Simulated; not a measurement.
YTe: what a set of calculations says

Plane-wave DFT with scalar-relativistic PAW potentials. The crystal relaxes under PBE to Fm-3m with a = 6.168 Å, 29.33 Å³/atom. No spin polarisation.

```cif
data_structure
_symmetry_space_group_name_H-M 'Fm-3m'
_symmetry_Int_Tables_number 225
_cell_length_a 6.1680
_cell_length_b 6.1680
_cell_length_c 6.1680
_cell_angle_alpha 90.000
_cell_angle_beta 90.000
_cell_angle_gamma 90.000
_cell_volume 234.66
loop_
_atom_site_label
_atom_site_type_symbol
_atom_site_symmetry_multiplicity
_atom_site_Wyckoff_symbol
_atom_site_fract_x
_atom_site_fract_y
_atom_site_fract_z
_atom_site_occupancy
Y1 Y 4 a 0.00000 0.00000 0.00000 1
Te1 Te 4 b 0.50000 0.00000 0.00000 1
```

Each line comes from a run of its own, at the level named and at that level's relaxed cell.

- Compression. PBE: B0 = 62 GPa, B' = 4.3.
- Elasticity. PBEsol: B = 68, G = 26, E = 69 GPa, ν = 0.33 (Hill); the softest strain has 9 GPa, and in a metal so soft a constant, and with it G and E, hangs on mesh and smearing.
- Under pressure. PBE: at 60 GPa the volume is 66.6 % of its rest value, relaxed within the start's symmetry (group found there: Fm-3m).

All values are for 0 K without zero-point motion.

Cost: 15 of the runs behind this (inputs of 2 atoms) needed 3.5 to 72 s of wall time each (median 9.7 s), on 1 to 2 threads of Arm Neoverse V1 or Arm Neoverse V2 (where recorded). Some hosts were shared with other jobs. The program was a development build.
